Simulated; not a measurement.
E(M) for YAs (Fm-3m)

Geometry: a structure as deposited in COD (the entry's cell lengths or inner coordinates differ somewhat from later room-temperature determinations); nothing is relaxed.

Common settings: PBE, 10×10×10 k mesh, Fermi–Dirac smearing of 0.05 eV. PAW means the program on its default frozen-core files; LAPW is all-electron LAPW. Site moments are integrated in spheres about the atoms, whose radii differ between the methods.

The reference run was typed so:

```yaml
crystal:
  lattice:
    - [0.0, 2.905, 2.905]
    - [2.905, 0.0, 2.905]
    - [2.905, 2.905, 0.0]
  atoms:
    - { symbol: "Y", position: [0.5, 0.5, 0.5], spin: 0.6 }
    - { symbol: As, position: [0.0, 0.0, 0.0] }
magnetization:
  spin_polarized: true
kpoints:
  mp_grid: { grid: [10, 10, 10] }
scf:
  occupations: { method: fermi_dirac, width: 0.05 }
  lower_state_search: "off"
hamiltonian:
  xc: pbe
  pseudopotentials: { kind: paw }
output:
  forces: true
  stress: true
  eigenvalues: true
  populations: true
  dos: { projected: true, de: 0.1, e_range: [-8, 5] }
  write_density: true
  write_potential: true
  elf: true
  volumetric_format: npy
```

Command: `dft run input.yaml --threads 1 --pin off --max-ram 3072MiB --backend cpu --events-out ev --progress --plain --runs-dir out`

The input for «total moment held at 0.15 μB» by PAW differs from it in these lines, output keys apart:

```diff
-    - { symbol: "Y", position: [0.5, 0.5, 0.5], spin: 0.6 }
+    - { symbol: "Y", position: [0.5, 0.5, 0.5], spin: 0.15 }
+  initial_magnetization: 0.15
+  spin_locking: { lock_magnetization: hard }
```

The input for «total moment held at 0.05 μB» by LAPW differs from it in these lines, output keys apart:

```diff
-    - { symbol: "Y", position: [0.5, 0.5, 0.5], spin: 0.6 }
+    - { symbol: "Y", position: [0.5, 0.5, 0.5], spin: 0.05 }
+  initial_magnetization: 0.05
+  spin_locking: { lock_magnetization: hard }
-  pseudopotentials: { kind: paw }
+  pseudopotentials: { kind: all_electron, lapw: { basis_error: 0.001 } }
```

The total moment M of the cell is held by giving each spin its own Fermi level. Half their difference over μB is the field that would hold M, so μB·B = dF/dM. Energies count from each method's free run. The held moment starts spread evenly over Y1.

Does the cell keep a net moment when the moments are free, and how does its energy change with a held moment?

The free run has no net moment (M = 0.00 μB). 
| M (μB/cell) | ΔF PAW (meV/cell) | ΔF LAPW (meV/cell) | B, PAW (T) | largest site moment, PAW (μB) | pressure, PAW (GPa) |
| --- | --- | --- | --- | --- | --- |
| 0.00 | 0.0 | – | – | 0.00 | 0.6 |
| 0.05 | +5.2 | +5.2 | +4020 | 0.02 | 0.6 |
| 0.15 | +45.8 | – | +9538 | 0.05 | 0.5 |
| 0.30 | +148.5 | +148.5 | +13918 | 0.10 | 0.4 |
| 0.50 | +337.7 | +337.6 | +18239 | 0.16 | 0.5 |
| 0.80 | +692.3 | – | +22820 | 0.25 | 0.8 |
| 1.20 | +1276.8 | +1276.7 | +27205 | 0.36 | 1.7 |

Separate runs put a uniform field on the spins (g = 2):

```csv
field (T),M PAW (μB/cell),M LAPW (μB/cell)
300,0.005,0.005
600,0.009,0.009
```

The runs typed with the search for lower states off end where their start leads. None of this fixes the real material's magnetic order: only patterns that fit the cell were computed, at zero temperature, with a functional that can overstate moments.

Run times: 18 timed runs behind this (inputs of 2 atoms) needed 2.7 to 37 s of wall time each (median 7.2 s), on one thread of Arm Neoverse V1. The hosts were shared, so the times are rough. The program was a development build.
